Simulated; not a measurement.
NbAs2:

```
CELL_PARAMETERS angstrom
4.68400 -1.69800 0.00000
4.68400 1.69800 0.00000
-3.83093 0.00000 6.79326
ATOMIC_POSITIONS crystal
Nb 0.84260 0.84260 0.80350
Nb 0.15740 0.15740 0.19650
As 0.14000 0.14000 0.52800
As 0.86000 0.86000 0.47200
As 0.59410 0.59410 0.89160
As 0.40590 0.40590 0.10840
```

Base run:

| Property | Result |
| --- | --- |
| Program | unnamed code |
| Functional | PBEsol |
| Potentials or basis | built-in PAW |
| Cutoff | 420 eV (not typed: the program's choice for these potentials) |
| k mesh | 9 × 9 × 4 |
| Occupations | fermi-dirac, width 0.05 eV |
| Spin | no spin polarisation |
| Hubbard terms | Nb d U = 8 eV |

Its results: band gap on the k mesh none (metal or under the smearing width); pressure 0.9 GPa; largest force 0.344 eV/Å.

The run is repeated on the same cell with these changes: hubbard terms from Nb d U = 8 eV to Nb d U = 3 eV. What comes out?

Band gap on the k mesh none (metal or under the smearing width); pressure -1.6 GPa; largest force 0.168 eV/Å.

Caveats: U without spin polarisation on a metal has little footing; the PAW data sets come from PBE, with cores solved anew for the run's functional, which leaves a small shift of forces and pressure; the U is typed as a test and isn't derived for this compound; the density of states is complete only up to the lowest level of the last band computed.

Run times: of two timed runs behind this (inputs of 6 atoms), the shorter took 22 s of wall time and the longer 26 s, on 2 threads of AMD EPYC 9R45 (Zen 5). Launch command: `dft run input.yaml --threads 2 --pin off --max-ram 5632MiB --backend cpu --events-out ev --progress --plain --runs-dir out`. The hosts were shared, so the times are rough. The program was a development build.
